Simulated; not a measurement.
**AgAu: the effect of functional**

Crystal: AgAu.

```
Au Ag
1.0
     1.44781    0.83589    4.69889
    -1.44781    0.83589    4.69889
     0.00000   -1.67178    4.69889
Au Ag
1 1
Direct
  0.50000 0.50000 0.50000
  0.00000 0.00000 0.00000
```

The cell comes from a database or a generator and needn't be the stable form of this composition.

The cell isn't the ideal one: volume scaled by 0.98.

Alike in all runs:

* Program: an electronic-structure code
* Task: single point
* Potentials or basis: built-in PAW
* k mesh: 11 × 11 × 11
* Occupations: fermi-dirac, width 0.05 eV
* Spin: no spin polarisation

Problem. One run gave: pressure 2.4 GPa. Which functional did it use?
A. r2SCAN
B. PBEsol
C. LDA

Solution. A.

```csv
functional,cutoff,pressure (GPa)
LDA,420 eV (not typed: the program's choice for these potentials),-6.9
PBEsol,420 eV (not typed: the program's choice for these potentials),-2.2
r2SCAN,500 eV (not typed: the program's choice for these potentials),2.4
```

Caveats: the PAW data sets come from PBE, with cores solved anew for the run's functional, which leaves a small shift of forces and pressure.

Runs at the PBE level aren't shown here.

Wall times with 2 atoms in the input: LDA single point, 4.3 s; PBEsol single point, 6.6 s; r2SCAN single point, 15 s. They ran on one thread of Intel Xeon at 2.3 GHz. Each time covers all that its run computed. The hosts were shared, so the times are rough. The program was a development build.
